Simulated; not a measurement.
**Frozen normal mode in MgZrF₆**

The calculation used an electronic-structure code, DFT PBE, scalar-relativistic, plane waves, PAW. Cutoff 420 eV, Γ-centred 6×6×6 k-points, Gaussian smearing of 0.05 eV. No spin polarisation. Energies are free energies at this smearing, counted from the undisturbed cell; pressure is positive in compression.

The starting cell (relaxed at this level; it needn't be the usual structure):

```xyz
8
Lattice="0.0000 4.0339 4.0339 4.0339 0.0000 4.0339 4.0339 4.0339 0.0000" Properties=species:S:1:pos:R:3 pbc="T T T"
Mg    4.0339    4.0339    4.0339
Zr    0.0000    0.0000    0.0000
F     2.0240    4.0339    4.0339
F     6.0438    4.0339    4.0339
F     4.0339    2.0240    4.0339
F     4.0339    6.0438    4.0339
F     4.0339    4.0339    2.0240
F     4.0339    4.0339    6.0438
```

A zone-centre mode of this cell is frozen in: each atom moves by x times its row below, so x is the largest displacement.
```
atom ux uy uz
 Mg1   0.000   0.000   0.000
 Zr2   0.000   0.000   0.000
  F3   0.000   0.000  -0.707
  F4   0.000   0.000   0.707
  F5   0.000   0.000  -0.707
  F6   0.000   0.000   0.707
  F7   0.707   0.707   0.000
  F8  -0.707  -0.707   0.000
```

| x (Å) | ΔE (meV/cell) | force along the mode (eV/Å) | pressure (GPa) | gap on the mesh (eV) |
| --- | --- | --- | --- | --- |
| -0.4000 | 84.9 | 0.72 | -3.2 | 6.61 |
| -0.2000 | 9.7 | 0.14 | -0.8 | 6.77 |
| 0.0000 | 0.0 | 0.00 | 0.0 | 6.82 |
| 0.0500 | 0.4 | -0.02 | 0.0 | 6.82 |
| 0.1000 | 1.7 | -0.04 | -0.2 | 6.81 |
| 0.1500 | 4.4 | -0.08 | -0.4 | 6.79 |
| 0.2500 | 18.6 | -0.23 | ? | ? |
| 0.3000 | 32.9 | ? | ? | 6.71 |
| 0.3500 | 54.3 | -0.51 | -2.5 | 6.66 |

By symmetry 0.4000 repeats -0.4000, -0.3000 repeats 0.3000, 0.2000 repeats -0.2000, -0.1000 repeats 0.1000 in energy; the slope of the energy along the path changes sign there.

**Question.** Give the withheld values.

**Answer.** pressure (GPa) at x (Å) = 0.2500: -1.3; gap on the mesh (eV) at x (Å) = 0.2500: 6.74; force along the mode (eV/Å) at x (Å) = 0.3000: -0.35; pressure (GPa) at x (Å) = 0.3000: -1.8.

Cost: 9 runs of about 4 core-minutes in all, on Arm Neoverse N1 (shared hosts).